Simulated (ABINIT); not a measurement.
# TiPd (Pm-3m) in ABINIT: a series of runs

The runs below take TiPd through single point, with PBEsol, PBE.

All numbers are computed with ABINIT 10.8.3 (patched build); they aren't measurements. Logs are shortened: lines on timing, memory, paths and dates and some standing lists are left out, and cuts for length are marked. The log counts tension as positive stress, the text compression.

## (1) The structure

Symmetry: Pm-3m, No. 221, cubic system. The conventional cell has a = 3.180 Å, b = 3.180 Å, c = 3.180 Å, α = 90.00°, β = 90.00°, γ = 90.00°. Pd (site symmetry m-3m) has 8 Ti at 2.75 Å as nearest neighbours. Around Ti (site symmetry m-3m) lie 8 Pd at 2.75 Å.

## (2) Single point, PBEsol

File run.abi:

```
pp_dirpath "./"
pseudos "Pd.GGA_PBE-JTH.xml, Ti.GGA_PBE-JTH.xml"

acell 3.18 3.18 3.18 Angstrom
rprim
     1.0000000000     0.0000000000     0.0000000000
     0.0000000000     1.0000000000     0.0000000000
     0.0000000000     0.0000000000     1.0000000000
ntypat 2
znucl 46 22
natom 2
typat 1 2
xcart
     0.0000000000     0.0000000000     0.0000000000
     1.5900000000     1.5900000000     1.5900000000 Angstrom

ecut 22.0
pawecutdg 44.0

kptopt 1
ngkpt 6 6 6
nshiftk 1
shiftk 0.0 0.0 0.0

ixc -116133

nband 19
occopt 3
tsmear 0.05 eV

nstep 100
tolvrs 1.0e-9

iomode 3
prtwf 0
prteig 0
prtebands 0
prtvol 2
prtden 1
prtvha 1
prtvclmb 1
prtpot 1
```

Potentials or basis: JTH PAW PBE v2.0.

Command:

```console
$ abinit run.abi > log 2>&1
```

run.abo:

```text
.Version 10.8.3 of ABINIT
 Symmetries : space group Pm -3 m (#221); Bravais cP (primitive cubic)
================================================================================
 Values of the parameters that define the memory need of the present run
     intxc =       0    ionmov =       0      iscf =      17    lmnmax =      18
     lnmax =       6     mgfft =      27  mpssoang =       3    mqgrid =    3001
     natom =       2  nloc_mem =       2    nspden =       1   nspinor =       1
    nsppol =       1      nsym =      48    n1xccc =       1    ntypat =       2
    occopt =       3   xclevel =       2
       mpw =        1081          nfft =       19683          nkpt =          20
 PAW method is used; the additional fine FFT grid is defined by:
   mgfftf=        36    nfftf =     46656
================================================================================
================================================================================

--------------------------------------------------------------------------------
------------- Echo of variables that govern the present computation ------------
--------------------------------------------------------------------------------
 -outvars: echo values of preprocessed input variables --------
            acell      6.0093290804E+00  6.0093290804E+00  6.0093290804E+00 Bohr
              amu      1.06420000E+02  4.78800000E+01
             ecut      2.20000000E+01 Hartree
              ixc     -116133
         kptrlatt        6    0    0      0    6    0      0    0    6
          kptrlen      3.60559745E+01
            natom           2
            nband          19
            ngfft          27      27      27
          ngfftdg          36      36      36
             nkpt          20
            nstep         100
             nsym          48
           ntypat           2
           occopt           3
        pawecutdg      4.40000000E+01 Hartree
         pawxcdev           0
        prtebands           0
           prteig           0
           prtpot           1
         prtvclmb           1
           prtvha           1
           prtvol           2
            prtwf           0
          spgroup         221
           tolvrs      1.00000000E-09
           tsmear      1.83746611E-03 Hartree
            typat      1  2
           useylm           1
           xangst      0.0000000000E+00  0.0000000000E+00  0.0000000000E+00
                       1.5900000000E+00  1.5900000000E+00  1.5900000000E+00
            xcart      0.0000000000E+00  0.0000000000E+00  0.0000000000E+00
                       3.0046645402E+00  3.0046645402E+00  3.0046645402E+00
             xred      0.0000000000E+00  0.0000000000E+00  0.0000000000E+00
                       5.0000000000E-01  5.0000000000E-01  5.0000000000E-01
            znucl       46.00000   22.00000

================================================================================

 chkinp: Checking input parameters for consistency.

================================================================================
== DATASET  1 ==================================================================

--- !DatasetInfo
iteration_state: {dtset: 1, }
dimensions: {natom: 2, nkpt: 20, mband: 19, nsppol: 1, nspinor: 1, nspden: 1, mpw: 1081, }
cutoff_energies: {ecut:  22.0, pawecutdg:  44.0, }
electrons: {nelect:   3.00000000E+01, charge:   0.00000000E+00, occopt:   3.00000000E+00, tsmear:   1.83746611E-03, }
meta: {optdriver: 0, ionmov: 0, optcell: 0, iscf: 17, paral_kgb: 0, }
...

 Real(R)+Recip(G) space primitive vectors, cartesian coordinates (Bohr,Bohr^-1):
 R(1)=  6.0093291  0.0000000  0.0000000  G(1)=  0.1664079  0.0000000  0.0000000
 R(2)=  0.0000000  6.0093291  0.0000000  G(2)=  0.0000000  0.1664079  0.0000000
 R(3)=  0.0000000  0.0000000  6.0093291  G(3)=  0.0000000  0.0000000  0.1664079
 Unit cell volume ucvol=  2.1700911E+02 bohr^3
 Angles (23,13,12)=  9.00000000E+01  9.00000000E+01  9.00000000E+01 degrees

 Coarse grid specifications (used for wave-functions):

 getcut: wavevector=  0.0000  0.0000  0.0000  ngfft=  27  27  27
         ecut(hartree)=     22.000   => boxcut(ratio)=   2.04914

 Fine grid specifications (used for densities):

 getcut: wavevector=  0.0000  0.0000  0.0000  ngfft=  36  36  36
         ecut(hartree)=     44.000   => boxcut(ratio)=   2.00625

--- Pseudopotential description ------------------------------------------------
- pspini: atom type   1  psp file is ./Pd.GGA_PBE-JTH.xml
 Pseudopotential format is: paw10
 basis_size (lnmax)=  6 (lmn_size= 18), orbitals=   0   0   1   1   2   2
 Spheres core radius: rc_sph= 2.51164926
 Shapefunction is SIN type: shapef(r)=[sin(pi*r/rshp)/(pi*r/rshp)]**2
 Radius for shape functions =  2.51164926
 Compensation charge density is not taken into account in XC energy/potential

- pspini: atom type   2  psp file is ./Ti.GGA_PBE-JTH.xml
 Pseudopotential format is: paw10
[... 102 lines left out ...]
 ----iterations are completed or convergence reached----

 Mean square residual over all n,k,spin=   15.751E-11; max=  59.172E-09
   0.0000  0.0000  0.0000    1  3.72276E-12 kpt; spin; max resid(k); each band:
  2.14E-13 4.55E-14 6.98E-15 6.99E-15 6.96E-15 2.95E-14 2.87E-14 2.82E-14
  3.72E-12 3.59E-13 3.58E-13 7.05E-14 2.76E-13 1.57E-13 1.44E-13 1.43E-13
  7.14E-14 7.14E-14 7.14E-14
   0.1667  0.0000  0.0000    1  3.68094E-12 kpt; spin; max resid(k); each band:
  2.38E-13 4.73E-14 8.15E-14 1.71E-13 1.83E-13 4.88E-14 2.15E-14 2.04E-14
  3.68E-12 3.41E-13 7.33E-13 8.48E-14 1.19E-13 1.74E-13 1.46E-13 1.72E-13
  6.82E-13 6.81E-13 5.68E-14
   0.3333  0.0000  0.0000    1  3.81083E-12 kpt; spin; max resid(k); each band:
  2.90E-13 6.61E-14 8.06E-13 4.01E-13 4.01E-13 1.30E-13 2.02E-14 2.00E-14
  3.81E-12 5.54E-14 1.97E-12 2.43E-13 1.17E-13 3.18E-13 7.79E-14 1.23E-12
  1.12E-12 1.12E-12 2.47E-14
   0.5000  0.0000  0.0000    1  5.24149E-12 kpt; spin; max resid(k); each band:
  3.34E-13 1.44E-13 8.46E-13 4.43E-13 4.44E-13 7.34E-14 1.84E-14 1.79E-14
  2.10E-12 2.94E-13 5.24E-12 1.20E-13 1.09E-13 5.65E-13 1.68E-15 1.95E-12
  1.41E-12 1.43E-12 5.31E-16
   0.1667  0.1667  0.0000    1  3.79539E-12 kpt; spin; max resid(k); each band:
[... 48 lines left out ...]
  3.36E-13 4.12E-14 1.23E-12 1.23E-12 3.78E-13 4.84E-14 4.86E-14 5.63E-14
  2.75E-13 1.49E-13 1.87E-13 4.58E-13 4.38E-13 4.58E-12 8.78E-13 8.74E-13
  1.46E-13 1.46E-13 7.59E-13
   0.5000  0.3333  0.3333    1  5.91716E-08 kpt; spin; max resid(k); each band:
  2.68E-13 4.15E-14 1.52E-12 2.88E-13 1.22E-12 9.12E-14 6.67E-14 4.37E-14
  3.76E-13 1.54E-13 2.83E-13 5.63E-13 1.83E-12 2.48E-12 1.38E-12 8.11E-13
  1.37E-13 2.06E-13 5.92E-08
   0.5000  0.5000  0.3333    1  3.90620E-12 kpt; spin; max resid(k); each band:
  4.30E-13 1.66E-14 9.80E-13 1.40E-12 8.82E-13 6.45E-14 8.01E-14 4.53E-14
  1.59E-13 2.17E-13 1.91E-13 1.25E-12 8.33E-13 3.06E-12 3.91E-12 1.43E-12
  1.63E-13 1.51E-15 1.78E-12
   0.5000  0.5000  0.5000    1  8.35984E-12 kpt; spin; max resid(k); each band:
  8.47E-13 4.36E-16 1.53E-12 1.53E-12 1.52E-12 5.61E-14 5.65E-14 5.67E-14
  2.14E-13 1.46E-13 1.98E-13 9.78E-13 7.68E-13 3.36E-12 3.38E-12 3.39E-12
  1.47E-15 1.47E-15 8.36E-12
 reduced coordinates (array xred) for    2 atoms
       0.000000000000      0.000000000000      0.000000000000
       0.500000000000      0.500000000000      0.500000000000
 rms dE/dt=  0.0000E+00; max dE/dt=  0.0000E+00; dE/dt below (all hartree)
    1       0.000000000000      0.000000000000      0.000000000000
    2       0.000000000000      0.000000000000      0.000000000000

 cartesian coordinates (angstrom) at end:
    1      0.00000000000000     0.00000000000000     0.00000000000000
    2      1.59000000000000     1.59000000000000     1.59000000000000

 cartesian forces (hartree/bohr) at end:
    1     -0.00000000000000    -0.00000000000000    -0.00000000000000
    2     -0.00000000000000    -0.00000000000000    -0.00000000000000
 frms,max,avg= 0.0000000E+00 0.0000000E+00   0.000E+00  0.000E+00  0.000E+00 h/b

 cartesian forces (eV/Angstrom) at end:
    1     -0.00000000000000    -0.00000000000000    -0.00000000000000
    2     -0.00000000000000    -0.00000000000000    -0.00000000000000
 frms,max,avg= 0.0000000E+00 0.0000000E+00   0.000E+00  0.000E+00  0.000E+00 e/A
 length scales=  6.009329080387  6.009329080387  6.009329080387 bohr
              =  3.180000000000  3.180000000000  3.180000000000 angstroms
 Fermi (or HOMO) energy (hartree) =   0.37140   Average Vxc (hartree)=  -0.43618
 Eigenvalues (hartree) for nkpt=  20  k points:
 kpt#   1, nband= 19, wtk=  0.00463, kpt=  0.0000  0.0000  0.0000 (reduced coord)
  -2.75787   -1.73451   -1.49793   -1.49793   -1.49793   -0.86200   -0.86200   -0.86200
   0.09843    0.18075    0.18075    0.25777    0.25777    0.25777    0.38604    0.38604
   0.44816    0.44816    0.44816
      occupation numbers for kpt#   1
   2.00000    2.00000    2.00000    2.00000    2.00000    2.00000    2.00000    2.00000
   2.00000    2.00000    2.00000    2.00000    2.00000    2.00000    0.00069    0.00069
   0.00000    0.00000    0.00000
 kpt#   2, nband= 19, wtk=  0.02778, kpt=  0.1667  0.0000  0.0000 (reduced coord)
  -2.75785   -1.73440   -1.49829   -1.49789   -1.49789   -0.86352   -0.86193   -0.86193
   0.11662    0.18734    0.19101    0.25481    0.25481    0.26100    0.37561    0.38908
   0.42720    0.42720    0.44297
      occupation numbers for kpt#   2
   2.00000    2.00000    2.00000    2.00000    2.00000    2.00000    2.00000    2.00000
   2.00000    2.00000    2.00000    2.00000    2.00000    2.00000    0.18386    0.00013
   0.00000    0.00000    0.00000
 kpt#   3, nband= 19, wtk=  0.02778, kpt=  0.3333  0.0000  0.0000 (reduced coord)
[... 128 lines left out ...]
  -2.75764   -1.73312   -1.49926   -1.49926   -1.49882   -0.86680   -0.86680   -0.86536
   0.19966    0.21197    0.21197    0.24989    0.29843    0.32000    0.32000    0.33403
   0.43809    0.45514    0.58239
      occupation numbers for kpt#  19
   2.00000    2.00000    2.00000    2.00000    2.00000    2.00000    2.00000    2.00000
   2.00000    2.00000    2.00000    2.00000    2.00000    2.00000    2.00000    2.00000
   0.00000    0.00000    0.00000
 kpt#  20, nband= 19, wtk=  0.00463, kpt=  0.5000  0.5000  0.5000 (reduced coord)
  -2.75762   -1.73299   -1.49922   -1.49922   -1.49922   -0.86676   -0.86676   -0.86676
   0.20833    0.20833    0.20833    0.29884    0.29884    0.30801    0.30801    0.30801
   0.45569    0.45569    0.61279
      occupation numbers for kpt#  20
   2.00000    2.00000    2.00000    2.00000    2.00000    2.00000    2.00000    2.00000
   2.00000    2.00000    2.00000    2.00000    2.00000    2.00000    2.00000    2.00000
   0.00000    0.00000    0.00000
 Total charge density [el/Bohr^3]
)     Maximum=    1.4221E+00  at reduced coord.    0.5000    0.5000    0.5000
)Next maximum=    1.4054E+00  at reduced coord.    0.5000    0.5000    0.5278
)     Minimum=    2.1685E-02  at reduced coord.    0.5000    0.5000    0.0000
)Next minimum=    2.1685E-02  at reduced coord.    0.5000    0.0000    0.5000
   Integrated=    3.0000E+01

--- !EnergyTerms
iteration_state     : {dtset: 1, }
comment             : Components of total free energy in Hartree
kinetic             :  2.05661516205998E+01
hartree             :  2.80370778186003E+01
xc                  : -7.45870024119938E+00
Ewald energy        : -1.39307694507327E+02
psp_core            :  9.81965223647997E+00
local_psp           : -8.92729372751231E+01
PAW spherical_terms : -9.80509690879330E+00
internal            : -1.87421547256763E+02
'-kT*entropy'       : -1.28958354141721E-03
total_energy        : -1.87422836840304E+02
total_energy_eV     : -5.10003520457900E+03
...

--- !EnergyTermsDC
iteration_state     : {dtset: 1, }
comment             : '"Double-counting" decomposition of free energy'
band_energy         : -1.96846789999084E+01
Ewald energy        : -1.39307694507327E+02
psp_core            :  9.81965223647997E+00
xc_dc               : -2.69750646325666E+01
PAW spherical_terms : -1.12737759767457E+01
internal            : -1.87421561880068E+02
'-kT*entropy'       : -1.28958354141721E-03
total_energy_dc     : -1.87422851463610E+02
total_energy_dc_eV  : -5.10003560249940E+03
...

--- !EnergyTermsWithPAWCore
iteration_state     : {dtset: 1, }
comment             : 'Components of total free energy, including PAW core contributions'
Total energy        : -5.89649972147588E+03
Total energy DC     : -5.89649973609918E+03
Total energy (eV)   : -1.60451931420399E+05
Total energy DC (eV): -1.60451931818320E+05
...

 Cartesian components of stress tensor (hartree/bohr^3)
  sigma(1 1)=  2.39510580E-04  sigma(3 2)=  0.00000000E+00
  sigma(2 2)=  2.39510580E-04  sigma(3 1)=  0.00000000E+00
  sigma(3 3)=  2.39510580E-04  sigma(2 1)=  0.00000000E+00

-Cartesian components of stress tensor (GPa)         [Pressure= -7.0466E+00 GPa]
- sigma(1 1)=  7.04664455E+00  sigma(3 2)=  0.00000000E+00
- sigma(2 2)=  7.04664455E+00  sigma(3 1)=  0.00000000E+00
- sigma(3 3)=  7.04664455E+00  sigma(2 1)=  0.00000000E+00

== END DATASET(S) ==============================================================
================================================================================

 -outvars: echo values of variables after computation  --------
            acell      6.0093290804E+00  6.0093290804E+00  6.0093290804E+00 Bohr
           etotal     -1.8742285146E+02
            fcart     -0.0000000000E+00 -0.0000000000E+00 -0.0000000000E+00
                      -0.0000000000E+00 -0.0000000000E+00 -0.0000000000E+00
           strten      2.3951058005E-04  2.3951058005E-04  2.3951058005E-04
                       0.0000000000E+00  0.0000000000E+00  0.0000000000E+00
           xangst      0.0000000000E+00  0.0000000000E+00  0.0000000000E+00
                       1.5900000000E+00  1.5900000000E+00  1.5900000000E+00
             xred      0.0000000000E+00  0.0000000000E+00  0.0000000000E+00
                       5.0000000000E-01  5.0000000000E-01  5.0000000000E-01
 Calculation completed.
```

Wall time 27 s (1 thread of AMD EPYC 9R45 (Zen 5), shared host); peak memory 0.12 GiB.

What came out:

```yaml
Free_energy: -5100.0356 eV
Pressure: -7.0 GPa
Band_gap_on_the_k_mesh: none (metal or under the smearing width)
Valence_electrons_inside_the_program's_atomic_spheres: Pd 16.98; Ti 10.07
```

Caveat: the PAW data sets were made with another functional, which shifts forces and pressure a little.

[end of part 1 of 2]
